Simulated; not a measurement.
A relaxation computed with an electronic-structure code, from input to last step.

```yaml
crystal:
  lattice:
    - [0.0, 3.3420417635, 3.3420417635]
    - [3.3420417635, 0.0, 3.3420417635]
    - [3.3420417635, 3.3420417635, 0.0]
  atoms:
    - { symbol: Tl, position: [0.0, 0.0, 0.0] }
    - { symbol: Br, position: [0.5, 0.5, 0.5] }
basis:
  ecutwfc: 420
kpoints:
  mp_grid: { grid: [8, 8, 8] }
hamiltonian:
  xc: pbe
  dispersion: d3bj
scf:
  occupations: { method: gaussian, width: 0.02 }
output:
  forces: true
  stress: true
  eigenvalues: true
  write_density: true
  write_potential: true
  elf: true
  volumetric_format: npy
relax:
  adjacent_minimum: "off"
  f_tol: 0.005
  max_steps: 80
  cell: { stress_tol: 0.05 }
```

```bash
dft run input.yaml --threads 1 --pin off --max-ram 2560MiB --backend cpu --events-out ev --progress --plain --runs-dir out
```

All numbers below come from DFT PBE+D3(BJ), scalar-relativistic, plane waves, PAW.

Of 5 frames 5 are shown, positions in Å and forces in eV/Å; the SCF threshold varies from step to step. Steps run on the plane waves of an earlier cell, with a Pulay correction in the pressure. The basis is chosen afresh for the last frame, the zero of the energies, and at times for earlier ones too; energy and pressure step there, also at an unchanged geometry.

```xyz
2
Lattice="0.0000 3.3420 3.3420 3.3420 0.0000 3.3420 3.3420 3.3420 0.0000" Properties=species:S:1:pos:R:3:forces:R:3 pbc="T T T" step=1 free_energy_over_end_meV_per_atom=10.01 pressure_GPa=1.32
Tl    0.0000    0.0000    0.0000    0.0000    0.0000    0.0000
Br    3.3420    3.3420    3.3420    0.0000    0.0000    0.0000
2
Lattice="0.0000 3.3875 3.3875 3.3875 0.0000 3.3875 3.3875 3.3875 0.0000" Properties=species:S:1:pos:R:3:forces:R:3 pbc="T T T" step=2 free_energy_over_end_meV_per_atom=0.18 pressure_GPa=0.07
Tl    0.0000    0.0000    0.0000    0.0000    0.0000    0.0000
Br    3.3875    3.3875    3.3875    0.0000    0.0000    0.0000
2
Lattice="0.0000 3.3900 3.3900 3.3900 0.0000 3.3900 3.3900 3.3900 0.0000" Properties=species:S:1:pos:R:3:forces:R:3 pbc="T T T" step=3 free_energy_over_end_meV_per_atom=0.19 pressure_GPa=-0.06
Tl    0.0000    0.0000    0.0000    0.0000    0.0000    0.0000
Br    3.3900    3.3900    3.3900    0.0000    0.0000    0.0000
2
Lattice="0.0000 3.3888 3.3888 3.3888 0.0000 3.3888 3.3888 3.3888 0.0000" Properties=species:S:1:pos:R:3:forces:R:3 pbc="T T T" step=4 free_energy_over_end_meV_per_atom=0.18 pressure_GPa=0.00
Tl    0.0000    0.0000    0.0000    0.0000    0.0000    0.0000
Br    3.3888    3.3888    3.3888    0.0000    0.0000    0.0000
2
Lattice="0.0000 3.3888 3.3888 3.3888 0.0000 3.3888 3.3888 3.3888 0.0000" Properties=species:S:1:pos:R:3:forces:R:3 pbc="T T T" step=5 free_energy_over_end_meV_per_atom=0.00 pressure_GPa=0.00
Tl    0.0000    0.0000    0.0000    0.0000    0.0000    0.0000
Br    3.3888    3.3888    3.3888    0.0000    0.0000    0.0000
```

Time: 28 s on 1 thread of Intel(R) Xeon(R) Platinum 8488C (Sapphire Rapids), on a shared host, peak memory 0.5 GiB.

Spin–orbit coupling is left out, which can shift energies with elements as heavy as these. An atom lies near a switch of its D3 coefficient C6 between reference coordination numbers, so the dispersion energy changes steeply there and can make or shift the minimum.